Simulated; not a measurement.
## Zone-centre modes in Li$_{3}$Sb

Level of theory: DFT PBE, scalar-relativistic, plane waves, PAW. The runs took a 420 eV cutoff, a Γ-centred 8×8×8 mesh and Gaussian smearing (0.05 eV). No spin polarisation.

Zero of the scan (relaxed at this level; it needn't be the usual structure):

```
Li Sb
1.0
     0.00000    3.27377    3.27377
     3.27377    0.00000    3.27377
     3.27377    3.27377    0.00000
Li Sb
3 1
Direct
  0.50000 0.50000 0.50000
  0.25000 0.25000 0.25000
  0.75000 0.75000 0.75000
  0.00000 0.00000 0.00000
```

Harmonic modes by finite displacements of 0.02 Å, without the LO–TO term.

(1) At this geometry, is the structure stable against these modes?

(2) List the wavenumbers in cm⁻¹.

Results:

(1) Yes: no mode is imaginary beyond 10 cm⁻¹, and only the three translations lie near zero.

(2) 0, 0, 0, 166, 166, 166, 328, 328, 328, 331, 331, 331.

Cost: 1 run of about 0.18 core-minutes, on Intel Xeon 6975P-C (Granite Rapids) (shared hosts).